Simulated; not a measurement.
## PbS with Sb replacing S — gradients around a point defect

Defect: Sb replacing S, cell charge -1, 54 atoms; a supercell of PbS (rock salt type, Fm-3m) built from a structure deposited in the COD (the entry's cell lengths or inner coordinates differ somewhat from later room-temperature determinations), with all atoms left at the host's positions.

```cif
data_SbPb27S26
_symmetry_space_group_name_H-M 'Fm-3m'
_symmetry_Int_Tables_number 225
_cell_length_a 17.7945
_cell_length_b 17.7945
_cell_length_c 17.7945
_cell_angle_alpha 90.000
_cell_angle_beta 90.000
_cell_angle_gamma 90.000
loop_
_atom_site_label
_atom_site_type_symbol
_atom_site_symmetry_multiplicity
_atom_site_Wyckoff_symbol
_atom_site_fract_x
_atom_site_fract_y
_atom_site_fract_z
Pb1 Pb 32 f 0.3333 0.8333 0.8333
Pb2 Pb 24 e 0.5000 0.0000 0.8333
Pb6 Pb 48 h 0.8333 0.1667 0.0000
Pb27 Pb 4 a 0.0000 0.5000 0.5000
Sb Sb 4 b 0.5000 0.0000 0.0000
S29 S 48 i 0.6667 0.1667 0.0000
S32 S 32 f 0.8333 0.1667 0.1667
S42 S 24 e 0.0000 0.5000 0.3333
```

One atom of each set is listed; the run and its k-mesh use a cell of 54 atoms with edges of 12.58, 12.58, 12.58 Å.

All values are calculated (DFT, PBE, plane waves and PAW, scalar-relativistic, 420 eV cutoff, Γ-centred 2×2×2 k-points, Fermi–Dirac smearing 0.01 eV, cell charge -1), not measured.

C_Q = eQV_zz/h, which is 24.18 MHz for Q = 1 b and V_zz = 10²¹ V/m²; η = (V_xx − V_yy)/V_zz.

Moments used: Q(121Sb) = -543.0 mb; Q(33S) = -69.40 mb. A dash for C_Q marks nuclei without such a moment.

Q: What gradients do the nuclei at and around the defect feel?

A: The run is not spin-polarised.

| site | atoms alike | distance (Å) | V_zz (10²¹ V/m²) | η | C_Q (MHz) |
| --- | --- | --- | --- | --- | --- |
| Sb | 1 | 0.00 | 0.00 | – | 0 |
| Pb2 | 6 | 2.97 | -31.2 | 0.00 | – |
| S29 | 12 | 4.19 | 0.37 | 0.04 | -0.623 |
| Pb1 | 8 | 5.14 | -0.10 | 0.00 | – |
| S42 | 6 | 5.93 | -0.88 | 0.00 | 1.48 |
| Pb6 | 12 | 6.63 | 2.18 | 0.28 | – |
| S32 | 8 | 7.26 | -0.026 | 0.00 | 0.044 |
| Pb27 | 1 | 8.90 | 0.00 | – | – |

In the pure host every site is cubic and has no gradient, so all of these come from the defect and its images; values under about 0.05 can also be numerical noise.

The impurity has 6 Pb at 2.97 Å.

The defect repeats with the cell of 54 atoms, so it feels its images. Pb6, S32 and Pb27 lie about as near to a second image as to the first, so V_zz and η there (zeros too) aren't those beside a lone defect. The gap on the mesh is only 0.20 eV, so the electronic state itself may be unsound. A uniform background compensates the cell's charge. Spin–orbit coupling is left out, which by the program's warning shifts gradients at and beside heavy atoms such as Pb by some per cent, and by up to a factor of two. With a gap of 0.2 eV on this mesh, small gradients can still move by 0.1 × 10²¹ V/m² or more as the k-mesh gets denser. The neighbours have not yet relaxed around the defect (largest force 0.42 eV/Å), and relaxing can change the values around it severalfold.

Run time: a run of the calculation behind this (54 atoms in its input) took 34 s of wall time on 4 threads of Intel Xeon Platinum 8488C (Sapphire Rapids), with a peak memory of 6.5 GiB. Command: `dft run input.yaml --threads 4 --pin off --max-ram 8192MiB --backend cpu --events-out ev --progress --plain --runs-dir out`. The machine was shared with other jobs. The program was a development build.
